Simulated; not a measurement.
A plane-wave DFT run (scalar-relativistic PAW potentials unless the input names others): input and command.

```yaml
crystal:
  lattice:
    - [3.55636344, 0.0, 0.0]
    - [0.0, 6.63382548, 0.0]
    - [0.0, 0.0, 5.69788557]
  atoms:
    - { symbol: Ag, position: [0.0, 0.0, 0.0] }
    - { symbol: Ag, position: [0.0, 0.5, 0.0] }
    - { symbol: C, position: [0.3259, 0.75, 0.5792] }
    - { symbol: C, position: [0.6741, 0.25, 0.4208] }
    - { symbol: "N", position: [0.2211, 0.75, 0.7865] }
    - { symbol: "N", position: [0.7789, 0.25, 0.2135] }
    - { symbol: O, position: [0.4415, 0.75, 0.3772] }
    - { symbol: O, position: [0.5585, 0.25, 0.6228] }
basis:
  ecutwfc: 500
kpoints:
  mp_grid: { grid: [8, 4, 4] }
hamiltonian:
  xc: r2scan
scf:
  occupations: { method: tetrahedron }
  mixing: { preconditioner: kerker_dos }
output:
  forces: true
  eigenvalues: true
  stress: true
magnetization:
  spin_polarized: true
```

```bash
dft run input.yaml --threads 1 --pin off --max-ram 2560MiB --backend cpu --events-out ev --progress --plain --runs-dir out
```

Abridged log:
```
Warning: output.forces, output.stress, relax.cell or npt_langevin: where a Kohn–Sham band that disperses or a degenerate level is filled in part under the method tetrahedron, the forces or the stress that this run publishes need not agree with its energy (scf.occupations.method in the input reference, under Limitations); prefer a smearing scheme for the forces or the stress
Basis set: ecut = 500 eV, 3413 PW (Γ), exchange–correlation on 108×200×180 points (64 copies of the dense FFT grid, shifted against one another)
Bands: 43, of which v1, the nominal top of the filled ones, is band 34 counted from 1 (33 counted from 0)
Symmetry: 4 space group operations
k-points: 54 of 128
SCF iter   1: F=—  HF=-17620.245090 eV  |F-HF|=—  |Δ(HF+E_count)|=         —  Δρ=5.33e-2 (↑5.33e-2 ↓5.33e-2) dr2=2.19e1  dr2_τ=3.66e-1  dr2_m=0.00e0  M=0.000 μB ∫|m|=0.000 μB  β_m=0.30  ethr=3.10e-3  ⟨swp⟩=6.0  Hψ=9476  notcnv=0
SCF iter   2: F=—  HF=-17617.000698 eV  |F-HF|=—  |Δ(HF+E_count)|=    3.24e0  Δρ=3.06e-2 (↑3.06e-2 ↓3.06e-2) dr2=9.10e0  dr2_τ=4.78e-2  dr2_m=0.00e0  M=0.000 μB ∫|m|=0.000 μB  β_m=0.48  ethr=3.10e-3  ⟨swp⟩=3.0  Hψ=4658  notcnv=0  defer=118
SCF iter   3: F=—  HF=-17615.123746 eV  |F-HF|=—  |Δ(HF+E_count)|=    1.88e0  Δρ=1.17e-2 (↑1.17e-2 ↓1.17e-2) dr2=1.75e0  dr2_τ=1.12e-2  dr2_m=0.00e0  M=0.000 μB ∫|m|=0.000 μB  β_m=0.69  ethr=3.10e-3  ⟨swp⟩=3.0  Hψ=4765  notcnv=0  defer=119
SCF iter   4: F=—  HF=-17614.788918 eV  |F-HF|=—  |Δ(HF+E_count)|=   3.35e-1  Δρ=5.71e-3 (↑5.71e-3 ↓5.71e-3) dr2=5.62e-1  dr2_τ=7.62e-3  dr2_m=0.00e0  M=0.000 μB ∫|m|=0.000 μB  β_m=0.73  ethr=2.57e-3  ⟨swp⟩=2.2  Hψ=3132  notcnv=0  defer=121
SCF iter   5: F=—  HF=-17614.682838 eV  |F-HF|=—  |Δ(HF+E_count)|=   1.06e-1  Δρ=3.21e-3 (↑3.21e-3 ↓3.21e-3) dr2=1.40e-1  dr2_τ=9.19e-4  dr2_m=0.00e0  M=0.000 μB ∫|m|=0.000 μB  β_m=0.86  ethr=8.27e-4  ⟨swp⟩=2.5  Hψ=4017  notcnv=0  defer=121
SCF iter   6: F=—  HF=-17614.677829 eV  |F-HF|=—  |Δ(HF+E_count)|=   5.01e-3  Δρ=1.45e-3 (↑1.45e-3 ↓1.45e-3) dr2=1.37e-2  dr2_τ=3.85e-4  dr2_m=0.00e0  M=0.000 μB ∫|m|=0.000 μB  β_m=0.88  ethr=2.06e-4  ⟨swp⟩=3.9  Hψ=4642  notcnv=0  defer=117
SCF iter   7: F=—  HF=-17614.679612 eV  |F-HF|=—  |Δ(HF+E_count)|=   1.78e-3  Δρ=5.20e-4 (↑5.20e-4 ↓5.20e-4) dr2=2.27e-3  dr2_τ=1.57e-5  dr2_m=0.00e0  M=0.000 μB ∫|m|=0.000 μB  β_m=0.94  ethr=2.01e-5  ⟨swp⟩=2.6  Hψ=3831  notcnv=0  defer=117
SCF iter   8: F=—  HF=-17614.679736 eV  |F-HF|=—  |Δ(HF+E_count)|=   1.24e-4  Δρ=2.41e-4 (↑2.36e-4 ↓2.41e-4) dr2=3.58e-4  dr2_τ=5.06e-6  dr2_m=7.30e-8  M=0.001 μB ∫|m|=0.001 μB  ethr=3.34e-6  ⟨swp⟩=2.6  Hψ=3850  notcnv=0  defer=117
Mixer restart at iter 8: flushing history
SCF iter   9: F=—  HF=-17614.680467 eV  |F-HF|=—  |Δ(HF+E_count)|=         —  Δρ=2.40e-4 (↑2.40e-4 ↓2.35e-4) dr2=3.57e-4  dr2_τ=5.18e-6  dr2_m=5.76e-8  M=0.000 μB ∫|m|=0.000 μB  β_m=0.94  ethr=5.27e-7  ⟨swp⟩=3.6  Hψ=7349  notcnv=0  defer=169
Mixer restart at iter 9: flushing history
SCF iter  10: F=—  HF=-17614.680488 eV  |F-HF|=—  |Δ(HF+E_count)|=         —  Δρ=1.38e-4 (↑1.38e-4 ↓1.38e-4) dr2=1.26e-4  dr2_τ=2.34e-6  dr2_m=0.00e0  M=0.000 μB ∫|m|=0.000 μB  β_m=0.94  ethr=5.25e-7  ⟨swp⟩=7.7  Hψ=7052  notcnv=0  defer=52
SCF iter  11: F=—  HF=-17614.680497 eV  |F-HF|=—  |Δ(HF+E_count)|=   8.75e-6  Δρ=8.80e-5 (↑8.80e-5 ↓8.80e-5) dr2=5.71e-5  dr2_τ=1.08e-6  dr2_m=0.00e0  M=0.000 μB ∫|m|=0.000 μB  β_m=0.86  ethr=1.85e-7  ⟨swp⟩=2.1  Hψ=4860  notcnv=0  defer=116
SCF iter  12: F=—  HF=-17614.680488 eV  |F-HF|=—  |Δ(HF+E_count)|=   8.36e-6  Δρ=3.73e-5 (↑3.73e-5 ↓3.73e-5) dr2=2.09e-5  dr2_τ=1.19e-7  dr2_m=0.00e0  M=0.000 μB ∫|m|=0.000 μB  β_m=0.93  ethr=8.39e-8  ⟨swp⟩=2.1  Hψ=3719  notcnv=0  defer=116
SCF iter  13: F=—  HF=-17614.680490 eV  |F-HF|=—  |Δ(HF+E_count)|=   2.24e-6  Δρ=3.04e-5 (↑3.04e-5 ↓3.04e-5) dr2=7.26e-6  dr2_τ=1.02e-7  dr2_m=0.00e0  M=0.000 μB ∫|m|=0.000 μB  β_m=0.75  ethr=3.07e-8  ⟨swp⟩=2.0  Hψ=3862  notcnv=0  defer=116
SCF iter  14: F=—  HF=-17614.680490 eV  |F-HF|=—  |Δ(HF+E_count)|=   8.10e-7  Δρ=6.82e-6 (↑6.82e-6 ↓6.82e-6) dr2=1.01e-6  dr2_τ=3.22e-9  dr2_m=0.00e0  M=0.000 μB ∫|m|=0.000 μB  β_m=0.87  ethr=1.07e-8  ⟨swp⟩=2.0  Hψ=3980  notcnv=0  defer=116
SCF iter  15: F=-17614.680490 eV  HF=-17614.680490 eV  |F-HF|=4.21e-8  |Δ(HF+E_count)|=   5.48e-8  Δρ=2.91e-6 (↑2.91e-6 ↓2.91e-6) dr2=8.12e-8  dr2_τ=1.18e-9  dr2_m=0.00e0  M=0.000 μB ∫|m|=0.000 μB  ethr=1.47e-10  ⟨swp⟩=5.8  Hψ=10383  notcnv=0
SCF 1 converged in 15 iterations: F = -17614.680490 eV  dr2 = 8.12e-8
this state was not tested for a lower state beside it, because cold or Methfessel-Paxton smearing, or corrected tetrahedra, fill the levels in a way that the test cannot read (fill_not_monotonic; see scf.lower_state_search)
SCF converged after 15 iterations
Magnetization: 0.0000 μB (34.0000 up, 34.0000 down)
Absolute magnetization: 0.0000 μB (∫|ρ↑−ρ↓|)
Spin contamination: 0.0000 ħ² per cell (⟨S²⟩ above its minimum at these occupations)
Per-site moments (μB) at R_I (Å): [(0.0, 0.90830896), (0.0, 0.90830896), (0.0, 0.50415442), (0.0, 0.50415442), (0.0, 0.51091367), (0.0, 0.51091367), (0.0, 0.50415442), (0.0, 0.50415442)]
Free energy (F): -17614.680490 eV
Harris-Foulkes:  -17614.680490 eV  (|F-HF|=4.21e-8)
Internal energy: -17614.680490 eV  (E = F + TS)
E sigma→0 (E₀):  -17614.680490 eV
Fermi energy:    3.624071 eV
--- Forces (eV/Å), atoms counted from 1 ---
  atom   1  Ag     0.00000000     0.00000000     0.00000000
  atom   2  Ag     0.00000000     0.00000000     0.00000000
  atom   3  C      0.03822842     0.00000000     0.36606922
  atom   4  C     -0.03822842     0.00000000    -0.36606922
  atom   5  N      0.58452877     0.00000000    -2.40121660
  atom   6  N     -0.58452877     0.00000000     2.40121660
  atom   7  O     -1.00028246     0.00000000     2.64997374
  atom   8  O      1.00028246     0.00000000    -2.64997374
--- Stress (GPa, compression-positive) ---
       -4.074637       0.000000       6.244154
        0.000000      -4.315886       0.000000
        6.244154       0.000000     -19.022649
  P = ⅓ Tr σ = -9.1377 GPa (-91.377 kbar)
```

Apart from outputs and empty bands, the input differs from a reference run on usual settings in magnetization: not typed → {"spin_polarized": true}; scf.mixing.preconditioner: not typed → "kerker_dos"; scf.occupations.width: 0.02 → not typed; scf.occupations.method: "gaussian" → "tetrahedron". The reference, at the same geometry (not necessarily relaxed), gave pressure -9.14 GPa, largest force 2.832 eV/Å, gap on the mesh 2.92 eV. This run converged in 15 SCF iterations (reference: 9) with an energy at zero smearing within 0.01 meV/atom of the reference's, pressure -9.14 GPa, largest force 2.832 eV/Å, gap on the mesh 2.92 eV.

It took 87 s on 1 thread of Arm Neoverse V1, with other jobs on the host, peak memory 0.95 GiB.